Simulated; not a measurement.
Runs of the program on MnAu. Symmetry: P4/mmm, No. 123, tetragonal system. The conventional cell has a = 3.189 Å, b = 3.189 Å, c = 3.310 Å, α = 90.00°, β = 90.00°, γ = 90.00°. Au (site symmetry 4/mmm) is surrounded by 8 Mn at 2.80 Å and 4 Au at 3.19 Å. Mn (site symmetry 4/mmm) has 8 Au at 2.80 Å and 4 Mn at 3.19 Å as nearest neighbours. The cell comes from a database or a generator and needn't be the stable form of this composition.

```tsv
task	spin	fixed moment (μB)	k mesh	points for each segment of the path	gap on the mesh (eV)	pressure (GPa)	moment (μB)
single point	collinear, ferromagnetic start	8.0	7 × 7 × 7	-	-	46.9	8.00
single point	collinear, program default start	0.0	7 × 7 × 7	-	-	-26.1	0.00
single point	collinear, ferromagnetic start	5.0	7 × 7 × 7	-	-	-0.9	5.00
single point	collinear, ferromagnetic start	6.0	7 × 7 × 7	-	-	10.2	6.00
single point	collinear, ferromagnetic start	1.0	7 × 7 × 7	-	-	-23.7	1.00
band structure	non-collinear, ferromagnetic start, SOC	-	8 × 8 × 8	14	none	-8.8	(a)
band structure	collinear, ferromagnetic start	-	8 × 8 × 8	14	none	-7.8	4.11
single point	collinear, ferromagnetic start	3.0	7 × 7 × 7	-	-	(b)	3.00
```

Alike in all rows: level PBEsol; potentials or basis built-in PAW; cell as given; cutoff (eV) 420; smearing fermi-dirac 0.05 eV.

Problem. Fill in the values left out.

Solution. (a) 4.10; (b) -15.3.

Caveats: the PAW data sets come from PBE, with cores solved anew for the run's functional, which leaves a small shift of forces and pressure; the thresholds are loose for stress (some runs); the total moment is fixed, so each spin has its own Fermi level (some runs); the pressure on the cell as given is tens of GPa (some runs); spin-orbit coupling is left out, which moves the levels of the heavy elements (some runs).

A k mesh can miss the band edges, and rows without SOC leave out spin-orbit coupling on Au.

A gap of «none» marks a metal or a gap under the smearing width.

Wall time of the runs with 2 atoms in the input: PBEsol single point (6 runs), 2.3 to 5.5 s each; PBEsol band structure, 9.4 s; PBEsol band structure with spin-orbit coupling, 2 min. They ran on 2 threads of Arm Neoverse V1. Launch command: `dft run input.yaml --threads 2 --pin off --max-ram 5632MiB --backend cpu --events-out ev --progress --plain --runs-dir out`. Each time covers all that its run computed. The hosts were shared with other jobs. The program was a development build.
